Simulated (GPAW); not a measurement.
Write an ASE script for GPAW 26.7.0 that does the following.

| Item | Value |
| --- | --- |
| Task | relaxation of cell and atoms |
| Functional | r2SCAN |
| Dispersion | D4 |
| Potentials or basis | GPAW PAW data sets (gpaw-data 1.2.1) |
| Cutoff | 600 eV |
| Basis | pw |
| k mesh | 7 × 7 × 5 |
| Occupations | fermi-dirac, width 0.05 eV |
| Spin | collinear spin, ferromagnetic start |
| Starting moments | [0.0, 3.0] μB |
| Maxiter | 150 |
| Optimizer | LBFGS |
| Fmax | 0.02 eV/Å |
| Max steps | 100 |

FePt (Tetraferroplatinum):

```
Pt Fe
1.0
     2.72350    0.00000    0.00000
     0.00000    2.72350    0.00000
     0.00000    0.00000    3.72000
Pt Fe
1 1
Direct
  0.50000 0.50000 0.50000
  0.00000 0.00000 0.00000
```

The input as run:

run.py

```python
from ase import Atoms
from ase.calculators.mixing import SumCalculator
from ase.filters import FrechetCellFilter
from ase.io import write
from ase.optimize import LBFGS
from dftd4.ase import DFTD4
from gpaw import GPAW, PW

atoms = Atoms(['Pt', 'Fe'],
              cell=[[2.7235, 0.0, 0.0],
                    [0.0, 2.7235, 0.0],
                    [0.0, 0.0, 3.72]],
              scaled_positions=[[0.5, 0.5, 0.5],
                                [0.0, 0.0, 0.0]],
              pbc=True)
atoms.set_initial_magnetic_moments([0.0, 3.0])

calc = GPAW(mode=PW(600),
            xc='MGGA_X_R2SCAN+MGGA_C_R2SCAN',
            kpts={'size': (7, 7, 5), 'gamma': True},
            occupations={'name': 'fermi-dirac', 'width': 0.05},
            nbands=24,
            convergence={'density': 1e-05, 'energy': 1e-05},
            maxiter=150,
            txt='gpaw.txt')
atoms.calc = SumCalculator([calc, DFTD4(method='r2scan')])
opt = LBFGS(FrechetCellFilter(atoms), trajectory='relax.traj', logfile='-')
done = opt.run(fmax=0.02, steps=100)
calc.write('gs.gpw')
write('result.traj', atoms)
print('Converged:', done)
print('Cell:', atoms.cell.cellpar().round(4))
print('Volume:', round(atoms.get_volume(), 4))
print(atoms.get_scaled_positions().round(5))
```

Potentials or basis: GPAW PAW data sets (gpaw-data 1.2.1), pw.

Launch:

```sh
$ OMP_NUM_THREADS=1 python run.py
```

It gave:

```yaml
Relaxed_volume: 13.91 Å³/atom
Relaxed_cell: a = 2.740 Å, b = 2.740 Å, c = 3.706 Å, α = 90.00°, β = 90.00°, γ = 90.00°
Space_group_after_relaxing_to_0.05_Å: P4/mmm (No. 123)
Energy_gained_by_relaxing: 1.2 meV/atom
Ionic_steps: 6
Pressure_after_relaxing: -0.1 GPa
Band_gap_on_the_k_mesh: none (metal or under the smearing width)
Net_moment: 3.52 μB per cell
Site_moments: Pt +0.38; Fe +3.20 μB
Dispersion_energy_per_atom: -0.177 eV
```

Caveat: each step starts from the last one's moments, so a moment once lost doesn't come back; the real-space grid changes only in steps as the cell moves; the PAW data sets were made with another functional, which shifts forces and pressure a little; pairwise dispersion overbinds metals, which lowers pressure and volume.

Run time: 8.7 min on 1 thread of Arm Neoverse V1 (shared host), peak memory 0.97 GiB.
